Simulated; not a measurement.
Straining HfS

Method: DFT PBE, scalar-relativistic, plane waves, PAW. Run with 420 eV cutoff, 15×15×12 k-mesh, Gaussian smearing of 0.10 eV, no spin polarisation.

Starting point, cell and atoms relaxed:

```
CELL_PARAMETERS angstrom
3.39806 0.00000 0.00000
-1.69903 2.94281 0.00000
0.00000 0.00000 3.45186
ATOMIC_POSITIONS crystal
Hf 0.00000 0.00000 0.00000
S 0.66667 0.33333 0.50000
```

Deformation: uniaxial strain along c, with the lengths of a and b and the atoms relaxed and the angles held, all within the symmetry that the strain leaves. Energies are extrapolated to zero smearing.

Spin–orbit coupling is left out, which can shift energies with elements as heavy as these.

```tsv
strain (%)	ΔE (meV/atom)	a (Å)	b (Å)	c (Å)
-3.0	10.8	3.432	3.432	3.348
-2.0	4.6	3.421	3.421	3.383
-1.0	1.1	3.409	3.409	3.417
+0.0	0.0	3.398	3.398	3.452
+1.0	1.1	3.387	3.387	3.486
+2.0	4.2	3.376	3.376	3.521
+3.0	9.3	3.366	3.366	3.555
```

(1) What stiffness (1/V) d²E/dε² at zero strain does a cubic fit over all points give?

(2) How does the free axis a answer a small strain?

Results:

(1) A cubic fit gives (1/V) d²E/dε² = 208 GPa at zero strain (Young's modulus along this axis, angles held).

(2) Between the innermost points its strain is -0.33 times the applied one.

Wall time of the runs with 2 atoms in the input, where recorded: PBE single point, 16 s; PBE cell relaxation (6 runs), 33 to 37 s each. They ran on one thread (processor not recorded). This isn't a like-for-like benchmark. The program was a development build.
